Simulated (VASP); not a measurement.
Runs of VASP 6.6.1 on YbAl3. Symmetry: Pm-3m, No. 221, cubic system. Conventional cell: a = 4.292 Å, b = 4.292 Å, c = 4.292 Å, α = 90.00°, β = 90.00°, γ = 90.00°. Yb (site symmetry m-3m) is surrounded by 12 Al at 3.03 Å. Around Al (site symmetry 4/mmm) lie 4 Yb at 3.03 Å and 8 Al at 3.03 Å. The cell comes from a database or a generator and needn't be the stable form of this composition.

| task | level | cell | cutoff (eV) | gap on the mesh (eV) | pressure (GPa) | moment (μB) | relaxed volume (Å³/atom) |
| --- | --- | --- | --- | --- | --- | --- | --- |
| band structure | rSCAN | as given | 520 | - | -4.2 | 0.00 | - |
| relaxation of cell and atoms | PBEsol+D4 | relaxed | 600 | none | 0.0 | 0.00 | 17.87 |
| band structure | r2SCAN | as given | 520 | - | (a) | (b) | - |
| band structure | SCAN | as given | 520 | - | -4.9 | 0.00 | - |
| relaxation of cell and atoms | RPBE+D3 | relaxed | 600 | none | 0.0 | 0.00 | 18.79 |

Alike in all rows: potentials or basis VASP PAW PBE potentials, release 64 (Yb, Al); spin collinear, ferromagnetic start; k mesh 6 × 6 × 6; smearing fermi-dirac 0.05 eV.

Problem. Estimate the missing entries.

Solution. (a) -4.8; (b) 0.01.

Caveats: the PAW data sets were made with another functional, which shifts forces and pressure a little; spin-orbit coupling is left out, which moves the levels of the heavy elements; without U or exact exchange the f levels are misplaced, which can close gaps and shift moments and volumes; pairwise dispersion overbinds metals, which lowers pressure and volume (some runs).

A k mesh can miss the band edges, and the runs leave out spin-orbit coupling on Yb.

A gap of «none» marks a metal or a gap under the smearing width.

Runs at the PBE level aren't shown here.

Wall-clock times with 4 atoms in the input: PBEsol+D4 cell relaxation, 4.7 min; r2SCAN band structure, 6.3 min; rSCAN band structure, 6.7 min; RPBE+D3 cell relaxation, 7 min; SCAN band structure, 9 min. They ran on one MPI rank of Intel Xeon 6975P-C (Granite Rapids). Launch command: `mpirun -np 1 vasp_std > vasp.out`. Each time covers all that its run computed. The hosts were shared with other jobs.
